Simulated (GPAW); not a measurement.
Runs of GPAW 26.7.0 on FeCu. Symmetry: Cmmm, No. 65, orthorhombic system. The conventional cell has a = 2.877 Å, b = 3.976 Å, c = 4.138 Å, α = 90.00°, β = 90.00°, γ = 90.00°. Around Cu (site symmetry mmm) lie 4 Cu at 2.45 Å and 4 Fe at 2.52 Å. Around Fe (site symmetry mmm) lie 4 Fe at 2.45 Å and 4 Cu at 2.52 Å. The cell comes from a database or a generator and needn't be the stable form of this composition.

```csv
level,potentials or basis,eigensolver,pressure (GPa),moment (μB)
revPBE,"the program's PAW data sets (release 1.2.1) made for this functional, pw",-,(b),2.60
LDA,"the program's PAW data sets (release 1.2.1) made for this functional, pw",-,-13.3,2.53
RPBE,"the program's PAW data sets (release 1.2.1) made for this functional, pw",-,(a),2.60
PBEsol,"PAW data sets generated in the run's folder for this functional, pw",-,-5.1,2.60
BLYP,"PAW data sets generated in the run's folder for this functional, pw",davidson,9.1,2.53
```

Alike in all rows: task band structure; spin collinear, ferromagnetic start; cell as given; k mesh 8 × 8 × 5; cutoff (eV) 600; smearing fermi-dirac 0.05 eV.

Q: Fill in the values left out.

A: (a) 8.6; (b) 7.1.

Caveats: with these Cu and Au data sets, volumes or pressures lay over 1.5 % or 2 GPa off other programs in two to four cells of ten.

Runs at the PBE level aren't shown here.

Wall times with 2 atoms in the input: revPBE band structure, 1.7 min; RPBE band structure, 1.7 min; LDA band structure, 1.7 min; PBEsol band structure, 1.8 min; BLYP band structure, 1.8 min. They ran on one thread of Arm Neoverse V1. Each time covers all that its run computed. The hosts were shared with other jobs.
